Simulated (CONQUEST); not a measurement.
Crystal: Sr3SnO.

```xyz
5
Lattice="5.1200 0.0000 0.0000 0.0000 5.1200 0.0000 0.0000 0.0000 5.1200" Properties=species:S:1:pos:R:3 pbc="T T T"
Sn    5.0320    0.0156    0.0029
Sr    5.1133    2.5893    2.5185
Sr    2.5535    5.0862    2.5583
Sr    2.5659    2.5427    5.1164
O     2.5616    2.5867    2.5398
```

The cell isn't the ideal one: atoms moved at random, drawn with an rms of 0.05 Å.

Base run:

| Property | Result |
| --- | --- |
| Program | CONQUEST 1.3 |
| Functional | PBE |
| Potentials or basis | PseudoDojo NC PBE, DZP, grid cutoff 200 Ha |
| k mesh | 5 × 5 × 5 |
| Occupations | fermi-dirac, width 0.05 eV |
| Spin | no spin polarisation |

Its results: band gap on the k mesh none (metal or under the smearing width); pressure 2.1 GPa; largest force 0.320 eV/Å.

Question: After a change of settings the same cell gave: band gap on the k mesh 0.36 eV, direct; pressure 5.1 GPa; largest force 0.574 eV/Å. Which change was it?
A. potentials or basis from PseudoDojo NC PBE, DZP, grid cutoff 200 Ha to PseudoDojo NC PBE, DZ, grid cutoff 150 Ha
B. potentials or basis from PseudoDojo NC PBE, DZP, grid cutoff 200 Ha to PseudoDojo NC PBE, DZP, grid cutoff 300 Ha
C. potentials or basis from PseudoDojo NC PBE, DZP, grid cutoff 200 Ha to PseudoDojo NC PBE, SZ, grid cutoff 150 Ha

Answer: A.

Caveats: the basis of atomic orbitals isn't converged, which shifts pressures, moduli and gaps; the atomic basis is small (some runs); spin-orbit coupling is left out, which moves the levels of the heavy elements (some runs); an odd mesh through Γ misses points on the zone boundary, where band edges often lie (some runs).

Timing: 4 timed runs behind this (PBE single point) took 25 s to 3.1 min of wall time each, on one thread of Intel Xeon 6975P-C (Granite Rapids) or Intel Xeon Platinum 8488C (Sapphire Rapids). Launch command: `Conquest`. The hosts were shared with other jobs.
